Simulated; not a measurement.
Level of theory: DFT PBE, scalar-relativistic, plane waves, PAW. All cells share a 420 eV cutoff and Γ-centred k meshes spaced at most 0.3 Å⁻¹ (0.19 for metals, 2π included).

All energies are static (0 K, no zero-point motion). The comparison covers the computed candidates alone. The k mesh leaves about 4 meV/atom of noise in metals. Spin–orbit coupling is left out. No run is spin-polarised.

9 distinct structures were compared, and only named types are asked about.

(1) Which is lower for W2C, the CaCl2 or the fluorite structure, and by how much?

(2) Which is lower for W2C, the MoSi2 (C11b) or the CaCl2 structure, and by how much?

(3) Which is lower for W2C, the fluorite or the MoSi2 (C11b) structure, and by how much?

## Answers

(1) The CaCl2 structure, by 1093 meV/atom. It takes 12.6 Å³/atom against 13.0.

(2) The CaCl2 structure, by 594 meV/atom. It takes 12.6 Å³/atom against 12.3.

(3) The MoSi2 (C11b) structure, by 499 meV/atom. It takes 12.3 Å³/atom against 13.0.

Run times: 12 of the runs behind this (PBE cell relaxation) needed 10 s to 7.3 min of wall time each (median 2 min), on 1 to 2 threads of various AMD EPYC, Arm Neoverse and Intel Xeon processors (where recorded). Some hosts were shared, and the program was a development build.
